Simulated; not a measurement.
Crystal: GdCu.

```xyz
2
Lattice="3.5020 0.0000 0.0000 0.0000 3.5020 0.0000 0.0000 0.0000 3.5020" Properties=species:S:1:pos:R:3 pbc="T T T"
Gd    1.7510    1.7510    1.7510
Cu    0.0000    0.0000    0.0000
```

Alike in all runs: program unnamed; functional PBE; potentials or basis built-in PAW; cutoff 420 eV (not typed: the program's choice for these potentials); k mesh 8 × 8 × 8; occupations fermi-dirac, width 0.05 eV.

The same cell was started in several ways:

```csv
start,free energy over the lowest (meV/atom),net moment (μB),site or absolute moments (μB),gap
no spin polarisation,3679.4,-,-,none (metal or under the smearing width)
"collinear spin, ferrimagnetic start of up to 7 μB",0.0,7.14,Gd +6.98; Cu +0.01,none (metal or under the smearing width)
"collinear spin, antiferromagnetic start of up to 7 μB",0.0,7.14,Gd +6.98; Cu +0.01,none (metal or under the smearing width)
"collinear spin, ferromagnetic start of up to 7 μB",0.0,7.14,Gd +6.98; Cu +0.01,none (metal or under the smearing width)
"collinear spin, random start of up to 4.09 μB",0.0,7.14,Gd +6.98; Cu +0.01,none (metal or under the smearing width)
```

Allowing spin polarisation gains 3679 meV/atom. A still lower state may exist.

Caveats: without U or exact exchange the f levels are misplaced, which can close gaps and shift moments and volumes; spin-orbit coupling is left out, which moves the levels of the heavy elements (some runs).

Run times: 5 timed runs behind this (PBE single point; inputs of 2 atoms) took 1.6 to 4.3 s of wall time each (median 4.1 s), on 2 threads of Intel Xeon Platinum 8259CL (Skylake/Cascade Lake). Launch command: `dft run input.yaml --threads 2 --pin off --max-ram 5632MiB --backend cpu --events-out ev --progress --plain --runs-dir out`. The hosts were shared with other jobs. The program was a development build.
